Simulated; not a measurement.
**Ti3In: band structure with PBEsol**

Crystal: Ti3In.

```
CELL_PARAMETERS angstrom
-2.04427 2.04427 4.36737
2.04427 -2.04427 4.36737
2.04427 2.04427 -4.36737
ATOMIC_POSITIONS crystal
In 0.00000 0.00000 0.00000
Ti 0.50000 0.50000 0.00000
Ti 0.25000 0.75000 0.50000
Ti 0.75000 0.25000 0.50000
```

The cell comes from a database or a generator and needn't be the stable form of this composition.

```yaml
Program: an electronic-structure code
Task: band structure
Functional: PBEsol
Potentials_or_basis: built-in PAW
Cutoff: "420 eV (not typed: the program's choice for these potentials)"
k_mesh: 9 × 9 × 9
Occupations: fermi-dirac, width 0.05 eV
Spin: spin-orbit coupling, no magnetisation
Path: "[[\"G\", \"X\", \"Y\", \"S\", \"G\", \"Z\", \"S1\", \"N\", \"P\", \"Y1\", \"Z\"], [\"X\", \"P\"]]"
Points_for_each_segment_of_the_path: 14
```

| Item | Value |
| --- | --- |
| Pressure | -4.8 GPa |
| Band gap on the k mesh | none (metal or under the smearing width) |

Stress tensor (GPa, compression positive):
```
-5.04  0.00  0.00
 0.00 -5.04  0.00
 0.00  0.00 -4.41
```

Levels at the corners of the path, in eV from the Fermi level:
```tsv
point	band 46	band 47	band 48	band 49	band 50	band 51
Γ	-0.82	-0.20	-0.20	0.32	0.32	0.33
X	-1.42	-0.20	-0.20	0.02	0.02	0.28
Y	-0.85	-0.14	-0.14	-0.05	-0.05	0.16
S	-0.65	-0.61	-0.61	0.40	0.40	0.80
Γ	-0.82	-0.20	-0.20	0.32	0.32	0.33
Z	-0.84	-0.60	-0.60	0.43	0.43	0.89
S1	-0.65	-0.61	-0.61	0.40	0.40	0.80
N	-0.76	-0.39	-0.39	0.62	0.62	0.64
P	-0.57	-0.55	-0.55	-0.14	-0.14	0.52
Y1	-0.85	-0.14	-0.14	-0.05	-0.05	0.16
Z	-0.84	-0.60	-0.60	0.43	0.43	0.89
X	-1.42	-0.20	-0.20	0.02	0.02	0.28
P	-0.57	-0.55	-0.55	-0.14	-0.14	0.52
```

Wall time 100 s on 2 threads of Arm Neoverse V2, on a shared host, peak memory 0.97 GiB.

Caveat: the PAW data sets come from PBE, with cores solved anew for the run's functional, which leaves a small shift of forces and pressure.
